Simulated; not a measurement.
Runs of the program on ScAs. Symmetry: Fm-3m, No. 225, cubic system. The conventional cell has a = 5.464 Å, b = 5.464 Å, c = 5.464 Å, α = 90.00°, β = 90.00°, γ = 90.00°. As (site symmetry m-3m) is surrounded by 6 Sc at 2.73 Å. Sc (site symmetry m-3m) has 6 As at 2.73 Å as nearest neighbours.

| task | level | potentials or basis | spin | cell | k mesh | cutoff (eV) | smearing | pressure (GPa) | relaxed volume (Å³/atom) |
| --- | --- | --- | --- | --- | --- | --- | --- | --- | --- |
| relaxation of cell and atoms | BLYP+D3(BJ) | all-electron LAPW, scalar-relativistic | off | relaxed | 8 × 8 × 8 | - | fermi-dirac 0.05 eV | 0.0 | (a) |
| band structure | r2SCAN | all-electron LAPW, scalar-relativistic | off | as given | 8 × 8 × 8 | 234 | fermi-dirac 0.05 eV | 0.5 | - |
| single point | LDA | all-electron LAPW, scalar-relativistic | off | as given | 8 × 8 × 8 | 233 | gaussian 0.1 eV | -5.3 | - |
| relaxation of cell and atoms | RPBE+D4 | all-electron LAPW, scalar-relativistic | off | relaxed | 8 × 8 × 8 | - | fermi-dirac 0.05 eV | 0.0 | 19.79 |
| band structure | LDA | all-electron LAPW, relativistic spinors | SOC, no magnetisation | as given | 6 × 6 × 6 | 234 | fermi-dirac 0.05 eV | -5.3 | - |

Alike in all rows: basis error allowed 0.001 eV/atom.

Problem. Estimate the missing entries.

Solution. (a) 19.55.

Caveats: the k mesh is thin for a metal, which can move the energy by tens of meV per atom (some runs).

The runs don't all hold the same shells in valence.

Runs at the PBE level aren't shown here.

Wall-clock times with 2 atoms in the input: LDA single point, 4.4 s; r2SCAN band structure, 9.9 s; RPBE+D4 cell relaxation, 17 s; BLYP+D3(BJ) cell relaxation, 22 s; LDA band structure with spin-orbit coupling, 47 s. They ran on one thread of Arm Neoverse V1 or Intel Xeon Platinum 8375C (Ice Lake). Each time covers all that its run computed. The hosts were shared, so the times are rough. The program was a development build.
